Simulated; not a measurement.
# W8O23: the cost of one run

Program: an electronic-structure code. Level of theory: DFT, PBE, plane-wave PAW, default files, scalar-relativistic, as far as a step names no other. These are calculated values, not measurements.

### 1 Starting point

Symmetry: I4mm, No. 107, tetragonal system. Conventional cell: a = 10.650 Å, b = 10.650 Å, c = 7.889 Å, α = 90.00°, β = 90.00°, γ = 90.00°. Around W (site symmetry 4mm) lie 5 O at 1.90 to 2.19 Å. Around W (site symmetry 4mm) lie 5 O at 1.76 to 1.90 Å. Around W (site symmetry 2mm) lie 6 O at 1.76 to 2.19 Å. W (site symmetry m) is surrounded by 6 O at 1.76 to 2.19 Å. O (site symmetry 4mm) is surrounded by 2 W at 1.76 to 2.19 Å. O (site symmetry 2mm) is surrounded by 2 W at 1.76 to 2.19 Å. O (site symmetry m) has 2 W at 1.76 to 2.19 Å as nearest neighbours. Around O (site symmetry m) lie 2 W at 1.90 Å. Only part of the 10 independent sites is listed.

Structure file:

```xyz
31
Lattice="-5.3250 5.3250 3.9445 5.3250 -5.3250 3.9445 5.3250 5.3250 -3.9445" Properties=species:S:1:pos:R:3 pbc="T T T"
W     2.6625    0.0000    3.6874
W    -2.6625    5.3250    3.6874
W     2.6625    5.3250    3.6874
W     2.6625    5.3250   -0.2571
W     0.0000    2.6625    0.2571
W     0.0000    2.6625    4.2016
W     0.0000    7.9875    0.2571
W     5.3250    2.6625    0.2571
O     2.6625    0.0000    5.8740
O     2.6625    5.3250    1.9296
O     7.9875    0.0000    1.9296
O     0.0000    2.6625    2.0149
O     5.3250   -2.6625    2.0149
O     5.3250    2.6625   -1.9296
O     5.3250    2.6625    2.0149
O     1.3312    1.3312    0.0000
O     1.3312    1.3312    3.9445
O     1.3312    6.6562    0.0000
O     6.6562    1.3312    0.0000
O     1.3312    3.9937    0.0000
O     1.3312    3.9937    3.9445
O    -3.9937    3.9937    3.9445
O     1.3312   -1.3312    3.9445
O     3.9937    3.9937    0.0000
O     3.9937    3.9937    3.9445
O    -1.3312    3.9937    3.9445
O     3.9937   -1.3312    3.9445
O     3.9937    1.3312    0.0000
O     3.9937    1.3312    3.9445
O    -1.3312    1.3312    3.9445
O     3.9937   -3.9937    3.9445
```

The vacant site is at (0.245, 0.495, 0.250) in fractional coordinates of the input's cell.

### 2 First run, atoms as given

Input file input.yaml:

```yaml
crystal:
  lattice:
    - [-5.32499735, 5.32499735, 3.94449455]
    - [5.32499735, -5.32499735, 3.94449455]
    - [5.32499735, 5.32499735, -3.94449455]
  atoms:
    - { symbol: W, position: [0.467409075, 0.717409075, 0.25] }
    - { symbol: W, position: [0.967409075, 0.217409075, 0.25] }
    - { symbol: W, position: [0.967409075, 0.717409075, 0.75] }
    - { symbol: W, position: [0.467409075, 0.217409075, 0.75] }
    - { symbol: W, position: [0.282590925, 0.032590925, 0.25] }
    - { symbol: W, position: [0.782590925, 0.532590925, 0.25] }
    - { symbol: W, position: [0.782590925, 0.032590925, 0.75] }
    - { symbol: W, position: [0.282590925, 0.532590925, 0.75] }
    - { symbol: O, position: [0.744588355, 0.994588355, 0.25] }
    - { symbol: O, position: [0.744588355, 0.494588355, 0.75] }
    - { symbol: O, position: [0.244588355, 0.994588355, 0.75] }
    - { symbol: O, position: [0.505411645, 0.255411645, 0.25] }
    - { symbol: O, position: [0.005411645, 0.755411645, 0.25] }
    - { symbol: O, position: [0.005411645, 0.255411645, 0.75] }
    - { symbol: O, position: [0.505411645, 0.755411645, 0.75] }
    - { symbol: O, position: [0.125, 0.125, 0.25] }
    - { symbol: O, position: [0.625, 0.625, 0.25] }
    - { symbol: O, position: [0.625, 0.125, 0.75] }
    - { symbol: O, position: [0.125, 0.625, 0.75] }
    - { symbol: O, position: [0.375, 0.125, 0.5] }
    - { symbol: O, position: [0.875, 0.625, 0.5] }
    - { symbol: O, position: [0.875, 0.125, 0.0] }
    - { symbol: O, position: [0.375, 0.625, 0.0] }
    - { symbol: O, position: [0.375, 0.375, 0.75] }
    - { symbol: O, position: [0.875, 0.875, 0.75] }
    - { symbol: O, position: [0.875, 0.375, 0.25] }
    - { symbol: O, position: [0.375, 0.875, 0.25] }
    - { symbol: O, position: [0.125, 0.375, 0.5] }
    - { symbol: O, position: [0.625, 0.875, 0.5] }
    - { symbol: O, position: [0.625, 0.375, 0.0] }
    - { symbol: O, position: [0.125, 0.875, 0.0] }
total_charge: 2
kpoints:
  mp_grid: { grid: [3, 3, 3] }
scf:
  occupations: { method: fermi_dirac, width: 0.01 }
hamiltonian:
  xc: pbe
  pseudopotentials: { kind: paw }
output:
  forces: true
  stress: true
  populations: true
  efg: { quadrupole_moments_barn: { O: -0.02558 }, contact_densities: true }
  write_density: true
  write_potential: true
  elf: true
  volumetric_format: npy
```

Command:

```console
> dft run input.yaml --threads 1 --pin off --max-ram 3072MiB --backend cpu --events-out ev --progress --plain --runs-dir out
```

**Question.** How long does this run take on 1 thread of AMD EPYC 9R14 (Zen 4), shared host, and how much memory does it need?

About 45 s, with a peak of 0.97 GiB.
